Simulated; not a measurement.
**In3GaN4: ¹¹³In NMR of the central transition**

Cell: a Materials Project structure (computed, not necessarily an observed phase), taken as it stands.

Space group P6_3mc (No. 186); a = 6.9715, c = 5.6681 Å, γ = 120.00°.

```
site  Wyckoff  site symmetry       x       y       z
  In       6c            .m.  0.1696  0.8304  0.4991
  Ga       2b            3m.  0.6667  0.3333  0.4994
  N9       6c            .m.  0.1770  0.8230  0.8858
 N12       2b            3m.  0.6667  0.3333  0.8461
```

One atom of each set is listed.

All values are calculated (DFT, r2SCAN, plane waves and PAW (field gradients read without the response of the frozen cores, which leaves them typically 4 to 6 % off), scalar-relativistic, 500 eV cutoff, Γ-centred 6×6×6 k-points, Fermi–Dirac smearing 0.05 eV), not measured.

¹¹³In has I = 9/2 and Q = 761.0 mb (Pyykkö 2018); at 35.2 T its Larmor frequency is ν₀ = 329.7 MHz (from the bare nuclear moment; shielding lowers the observed one by a per cent or two). Only the quadrupole interaction is simulated: positions count from each site's isotropic chemical shift, and J coupling is left out, as are shift anisotropy and dipolar coupling, which fast spinning averages.

Simulated pattern of one In site (fast magic-angle spinning, Gaussian broadening 2 kHz):

```tsv
offset (kHz)	height
-36.66	0
-35.75	1
-34.83	4
-33.91	7
-32.99	8
-32.08	8
-31.16	8
-30.24	8
-29.32	9
-28.41	9
-27.49	9
-26.57	10
-25.65	11
-24.73	19
-23.82	35
-22.90	48
-21.98	60
-21.06	77
-20.15	89
-19.23	83
-18.31	71
-17.39	64
-16.47	61
-15.56	59
-14.64	58
-13.72	58
-12.80	59
-11.89	61
-10.97	65
-10.05	70
-9.13	80
-8.21	94
-7.30	100
-6.38	89
-5.46	75
-4.54	64
-3.63	48
-2.71	24
-1.79	6
-0.87	1
```

Task: Which |C_Q| and η does the pattern imply?

Result: The pattern spans 32.0 kHz before broadening and its centre of gravity is at -14.1 kHz, which fixes P_Q; the places of the horns and steps fix η. That gives P_Q = 57.9 MHz, |C_Q| = 57.4 MHz and η = 0.23. The sign of C_Q can't be read from the pattern.

At this cell the principal stresses reach 5 GPa in size with r2SCAN, which can matter for small gradients. Without spin–orbit coupling (the program notes it for In) the gradients can shift by some per cent, and by up to a factor of two, as the program warns. With a gap of 0.3 eV under a smearing of 0.05 eV the band edges are partly filled, so small gradients can hang on the smearing and the k-mesh.

Run time: the run behind this (16 atoms in its input) took 40 s of wall time on one thread of AMD EPYC 9R45 (Zen 5), with a peak memory of 1.2 GiB. Launch command: `dft run input.yaml --threads 1 --pin off --max-ram 3072MiB --backend cpu --events-out ev --progress --plain --runs-dir out`. The host was shared with other jobs. The program was a development build.
